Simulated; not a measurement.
# How much do the gradients of MgO with Na replacing Mg depend on the method?

Cell: a supercell of MgO (rock salt type, Fm-3m) built from a refined structure from the COD, with the ions relaxed around the defect (PBE).

Space group Fm-3m (No. 225); a = 12.6510 Å.

```csv
site,Wyckoff,site symmetry,x,y,z
Na,4a,m-3m,0.0000,0.0000,0.0000
Mg2,48h,m.m2,0.1653,0.1653,0.0000
Mg5,32f,.3m,0.3335,0.1665,0.1665
Mg15,24e,4m.m,0.5000,0.5000,0.3337
O28,32f,.3m,0.1670,0.1670,0.1670
O30,24e,4m.m,0.5000,0.5000,0.1747
O32,48i,m.m2,0.5000,0.3333,0.3333
O41,4b,m-3m,0.5000,0.5000,0.5000
```

One atom of each set is listed; the run and its k-mesh use a cell of 54 atoms with edges of 8.95, 8.95, 8.95 Å.

First run. Computed with an electronic-structure code: DFT, PBE, plane waves and PAW, scalar-relativistic, 420 eV cutoff, Γ-centred 3×3×3 k-points, Fermi–Dirac smearing 0.01 eV, cell charge -1.

```csv
site,V_zz (10²¹ V/m²),η
Na,0.00,–
Mg2,-0.31,0.28
Mg15,-0.81,0.00
O28,0.16,0.00
O30,-2.28,0.00
O32,-0.63,0.04
```

Second run. The same atoms and settings, except that the functional is r2SCAN and the cutoff is 500 eV.

**Question.** What does the second run give?

**Answer.** 

| site | V_zz | η | change of V_zz |
| --- | --- | --- | --- |
| Na | 0.00 | – | 0.00 |
| Mg2 | -0.32 | 0.32 | -0.01 |
| Mg15 | -0.85 | 0.00 | -0.04 |
| O28 | 0.17 | 0.00 | +0.01 |
| O30 | -2.31 | 0.00 | -0.03 |
| O32 | -0.65 | 0.05 | -0.02 |

The largest change of V_zz is on Mg15, from -0.81 to -0.85. In per cent, |V_zz| changes by +5 on Mg, +1 to +2 on O (all sites that start above 0.5). Other sites with |V_zz| of 0.02 or less aren't listed.

The defect repeats with the cell of 54 atoms, so it feels its images: sites between two images don't show the values beside a lone defect, and zeros or small values of η there can come from the images' arrangement. The relaxation keeps the site symmetry m-3m of the start, so the impurity can't leave its site; a start off the site could end lower. A uniform background compensates the cell's charge.

Time and hardware: of two timed runs behind this (inputs of 54 atoms), the shorter took 2.6 min of wall time and the longer 3.7 min, on one thread of Arm Neoverse V1. Launch command: `dft run input.yaml --threads 1 --pin off --max-ram 3072MiB --backend cpu --events-out ev --progress --plain --runs-dir out`. The hosts were shared, and the program was a development build.
